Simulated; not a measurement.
Cs$_{2}$LiInCl$_{6}$: excitons and shallow donors from band masses and screening

These are results of DFT PBE, scalar-relativistic, plane waves, PAW, not measurements.

Cutoff 420 eV; k points 4×4×4 on the computed 10-atom cell (Γ-centred); Gaussian smearing, width 0.02 eV; no spin polarisation.

Relaxed cell: Fm-3m, a = 10.494 Å, b = 10.494 Å, c = 10.494 Å, α = 90.00°, β = 90.00°, γ = 90.00°, 10 atoms in the primitive cell. Whether it is the stable form of this composition wasn't checked.

The calculation gives a Kohn–Sham gap of 2.75 eV, an electron mass of 0.498 mₑ and a hole mass of 1.56 mₑ (harmonic means over x, y, z and over the bands degenerate at each edge), and ε∞ = 3.39 (independent particles, mean of the diagonal).

Q: Estimate the binding energy and radius of a Wannier–Mott exciton and of a shallow donor, and say whether the hydrogenic model can hold.

A: The reduced mass is μ = mₙmₕ/(mₙ + mₕ) = 0.377 mₑ, with mₙ and mₕ the band masses. With E_b = 13.606 eV × μ/ε² and a = 0.529 Å × ε/μ (μ in mₑ) the exciton has E_b = 446 meV and a = 4.8 Å. For a donor μ is the electron mass: 589 meV and 3.6 Å. The radius isn't large against the shortest lattice vector (7.42 Å), so the continuum picture is doubtful and the numbers are only a scale. In a polar crystal the ions screen too, so a state bound more weakly than an optical phonon feels the larger static constant, which lowers the energy and widens the orbit. The other way, the small Kohn–Sham gap and the missing local fields make ε∞ too large and the masses tend to be too light, which underbinds.

Spin-orbit coupling is left out, which matters for the bands of heavy elements.

Cost: 4 runs of about 8.3 core-minutes in all, on AMD EPYC (Zen 3) (shared hosts).